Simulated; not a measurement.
Run this with the program's Python interface and show what comes out.

Input file `cscaf3_cscaf3.vasp`:
```text
CsCaF3
1.0
   4.52053103    0.00000000    0.00000000
   0.00000000    4.52053103    0.00000000
   0.00000000    0.00000000    4.52053103
Cs Ca F
1 1 3
Direct
   0.00000000    0.00000000    0.00000000
   0.50000000    0.50000000    0.50000000
   0.00000000    0.50000000    0.50000000
   0.50000000    0.00000000    0.50000000
   0.50000000    0.50000000    0.00000000
```

Input file `cscaf3_cs.extxyz`:
```text
1
Lattice="-3.0335 3.0335 3.0335 3.0335 -3.0335 3.0335 3.0335 3.0335 -3.0335" Properties=species:S:1:pos:R:3 pbc="T T T"
Cs    0.00000000    0.00000000    0.00000000
```

Input file `cscaf3_ca.cif`:
```cif
data_Ca
_cell_length_a 3.951596
_cell_length_b 3.951596
_cell_length_c 3.951596
_cell_angle_alpha 60.00000
_cell_angle_beta 60.00000
_cell_angle_gamma 60.00000
_symmetry_space_group_name_H-M 'P 1'
_symmetry_Int_Tables_number 1
loop_
_symmetry_equiv_pos_as_xyz
'x, y, z'
loop_
_atom_site_label
_atom_site_type_symbol
_atom_site_fract_x
_atom_site_fract_y
_atom_site_fract_z
Ca1 Ca    0.000000    0.000000    0.000000
```

Contents of `cscaf3_f2.cif`:
```cif
data_F
_cell_length_a 9.000000
_cell_length_b 9.500000
_cell_length_c 10.000000
_cell_angle_alpha 90.00000
_cell_angle_beta 90.00000
_cell_angle_gamma 90.00000
_symmetry_space_group_name_H-M 'P 1'
_symmetry_Int_Tables_number 1
loop_
_symmetry_equiv_pos_as_xyz
'x, y, z'
loop_
_atom_site_label
_atom_site_type_symbol
_atom_site_fract_x
_atom_site_fract_y
_atom_site_fract_z
F1 F    0.500000    0.500000    0.429000
F2 F    0.500000    0.500000    0.571000
```

`run_formation.py`:
```python
# -*- coding: utf-8 -*-
from collections import Counter
import warnings

import dft as az
from ase.io import read
import numpy as np
from tabulate import tabulate

GASES = {"F2"}


def compute(name, crystal):
    calc = (
        crystal.calculation()
        .functional("PBEsol")
        .basis(34 * az.Ry)
        .scf(tolerance=1e-09)
        .kpoints(spacing=0.16)
        .occupations("fermi_dirac", width=0.02)
        .stress()
    )
    if name in GASES:
        return calc.kpoints(1, 1, 1).relax(force_tolerance=0.02).run()
    calc = calc.relax(force_tolerance=0.02, cell=True)
    return calc.run()


def counts(outcome):
    return Counter(site.symbol for site in outcome.lattice.sites)

def formation_energy(outcome, mu):
    n = counts(outcome)
    return (outcome.report["energy_sigma0_ev"] - sum(k * mu[element] for element, k in n.items())) / sum(n.values())


def volume_per_atom(outcome):
    return abs(np.linalg.det(outcome.lattice.cell_ang)) / len(outcome.lattice.sites)


def main():
    warnings.simplefilter("ignore", az.DeckWarning)

    phases = {}
    atoms = read("cscaf3_cscaf3.vasp", format="vasp")
    cscaf3 = az.Crystal.from_ase(atoms)
    phases["CsCaF3"] = cscaf3
    cs = az.Crystal.from_extxyz("cscaf3_cs.extxyz")
    phases["Cs"] = cs
    atoms = read("cscaf3_ca.cif")
    ca = az.Crystal.from_ase(atoms)
    phases["Ca"] = ca
    atoms = read("cscaf3_f2.cif")
    f2 = az.Crystal.from_ase(atoms)
    phases["F2"] = f2

    done = {name: compute(name, crystal) for name, crystal in phases.items()}

    references = {"Cs": "Cs", "Ca": "Ca", "F": "F2"}
    mu = {element: done[name].report["energy_sigma0_ev"] / len(done[name].lattice.sites) for element, name in references.items()}

    target = done["CsCaF3"]
    heat = formation_energy(target, mu)
    rows = [(name, len(o.lattice.sites), volume_per_atom(o), formation_energy(o, mu)) for name, o in done.items()]
    print(tabulate(rows, headers=["phase", "atoms", "V (A^3/atom)", "E_form (eV/atom)"], floatfmt=".4f", tablefmt="plain"))


if __name__ == "__main__":
    main()
```

```console
$ python run_formation.py
phase      atoms    V (A^3/atom)    E_form (eV/atom)
CsCaF3         5         18.1487             -3.4840
Cs             1        108.5276              0.0000
Ca             1         40.5833              0.0000
F2             2        427.5000              0.0000
```

Notes:
- For the metals among these phases the mesh is modest: differences between phases can be off by up to 40 meV an atom.
- The program warned that this SCF threshold is loose for forces or stresses.
- The cells come from databases of deposited and of computed structures, and not all need be stable phases.
- The compound is the structure given, not necessarily its lowest; energies are at zero temperature, with no correction for gases. A semilocal functional's error on such energies is often 0.05 to 0.1 eV an atom, and 0.1 to 0.3 eV against gases such as O2 or F2.
- The script silences the warnings on its input, which a real study should read.
- Run time: 36 s on 1 thread of Arm Neoverse V2, with other jobs on the host, peak memory 0.76 GiB.
